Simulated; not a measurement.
A run of the program is set up as follows.

input.yaml

```yaml
crystal:
  lattice:
    - [3.8414080139, 0.0, 0.0]
    - [0.0, 3.86271575, 0.0]
    - [-1.8189421445, 0.0, 6.5289594201]
  atoms:
    - { symbol: Ta, position: [0.35046927, 0.0, 0.20868547] }
    - { symbol: Ta, position: [0.64953073, 0.0, 0.79131453] }
    - { symbol: O, position: [0.5, 0.0, 0.5] }
    - { symbol: O, position: [0.81023943, 0.0, 0.12937875] }
    - { symbol: O, position: [0.18976057, 0.0, 0.87062125] }
    - { symbol: O, position: [0.3378757, 0.5, 0.20167071] }
    - { symbol: O, position: [0.6621243, 0.5, 0.79832929] }
hamiltonian:
  xc: blyp
  pseudopotentials: { kind: paw }
kpoints:
  mp_grid: { grid: [5, 5, 3] }
scf:
  occupations: { method: fermi_dirac, width: 0.05 }
output:
  forces: true
  stress: true
  eigenvalues: true
relax:
  f_tol: 0.01
  max_steps: 40
  cell: { stress_tol: 0.05 }
```

Potentials or basis: built-in PAW.

Run with:

```sh
$ dft run input.yaml --threads 4 --pin off --max-ram 11264MiB --backend cpu --events-out ev --progress --plain --runs-dir out
```

What does it give for the band gap on the k mesh?

2.32 eV, indirect (least direct gap 2.82 eV).

Estimate the space group after relaxing (to 0.05 Å).

Cmmm (No. 65).

Final structure:
```
Ta O
1.0
     3.88691    0.00000   -0.02649
     0.00000    3.90992    0.00000
    -1.88551    0.00000    6.64951
Ta O
2 5
Cartesian
  0.9826 0.0000 1.3883
  1.0188 0.0000 5.2348
  1.0007 0.0000 3.3115
  2.9206 0.0000 0.8439
  -0.9192 0.0000 5.7791
  0.9778 1.9550 1.3538
  1.0236 1.9550 5.2692
```

Caveat: odd divisions of the mesh miss points on the zone boundary, where band edges often lie, so the gap on the mesh can be too wide; the plane-wave basis is chosen anew once the cell has moved, so the energies of steps on either side of that aren't comparable; spin-orbit coupling is left out, which moves the levels of the heavy elements. As with any semilocal functional, this BLYP gap is likely too small.

Run time: a run of the BLYP cell relaxation behind this (7 atoms in its input) needed 14 s (wall time) on 4 threads of Arm Neoverse V2, with a peak memory of 0.43 GiB. The host was shared, so the time is rough. The program was a development build.
